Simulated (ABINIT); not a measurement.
Runs of ABINIT 10.8.3 (patched build) on YbSe. Symmetry: Fm-3m, No. 225, cubic system. The conventional cell has a = 5.867 Å, b = 5.867 Å, c = 5.867 Å, α = 90.00°, β = 90.00°, γ = 90.00°. Yb (site symmetry m-3m) has 6 Se at 2.93 Å as nearest neighbours. Around Se (site symmetry m-3m) lie 6 Yb at 2.93 Å. 

```tsv
task	level	potentials or basis	U	cell	k mesh	cutoff (eV)	double counting (usepawu)	fine-grid cutoff	cutoff smearing ecutsm (Ha)	stop of the response cycle (tolvrs)	acoustic sum rule (asr)	gap on the mesh (eV)	pressure (GPa)	moment (μB)	relaxed volume (Å³/atom)
single point	LDA+U	JTH PAW LDA v2.0	Yb f U = 8 eV	cell relaxed	6 × 6 × 6	544	2	1088.46 eV	-	-	-	none	0.0	0.06	-
phonons	LDA+U	JTH PAW LDA v2.0	Yb f U = 8 eV	cell relaxed at zero pressure by an earlier run	4 × 4 × 4, with 4 shifts	544	2	1088.46 eV	0.5	1e-08	2	-	0.1	0.00	-
relaxation of cell and atoms	LDA+U	JTH PAW LDA v2.0	Yb f U = 8 eV	relaxed	6 × 6 × 6	544	2	1088.46 eV	0.5	-	-	none	0.0	0.06	(a)
relaxation of cell and atoms	PBEsol	JTH PAW PBE v2.0	-	relaxed	6 × 6 × 6	544	-	1088.46 eV	0.5	-	-	none	0.0	0.00	23.72
single point	PBEsol+U	JTH PAW PBE v2.0	Yb f U = 6 eV, J = 0.7 eV	cell squeezed	6 × 6 × 6	408	4	816.342 eV	-	-	-	none	1.9	0.00	-
```

Alike in all rows: spin collinear, ferromagnetic start; smearing fermi-dirac 0.05 eV.

Task: Fill in the values left out.

Result: (a) 22.85.

Caveats: spin-orbit coupling is left out, which moves the levels of the heavy elements; the PAW data sets were made with another functional, which shifts forces and pressure a little (some runs); the mesh is coarse for a metal's response (some runs); small starting moments can end in a higher magnetic state in this program (some runs); without U or exact exchange the f levels are misplaced, which can close gaps and shift moments and volumes (some runs); Libxc's GGAs can fail where the two spin gradients oppose each other (some runs).

A k mesh can miss the band edges, and the runs leave out spin-orbit coupling on Se, Yb.

A gap of «none» marks a metal or a gap under the smearing width.

Wall-clock times: LDA+U single point (2 atoms), 40 s; PBEsol+U single point (2 atoms), 98 s; LDA+U phonon run, 4.4 min; LDA+U cell relaxation (2 atoms), 6 min; PBEsol cell relaxation (2 atoms), 13 min. They ran on one thread of various AMD EPYC and Arm Neoverse processors. Launch command of the longest: `abinit run.abi > log 2>&1`. Each time covers all that its run computed. The hosts were shared with other jobs, which can slow a run.
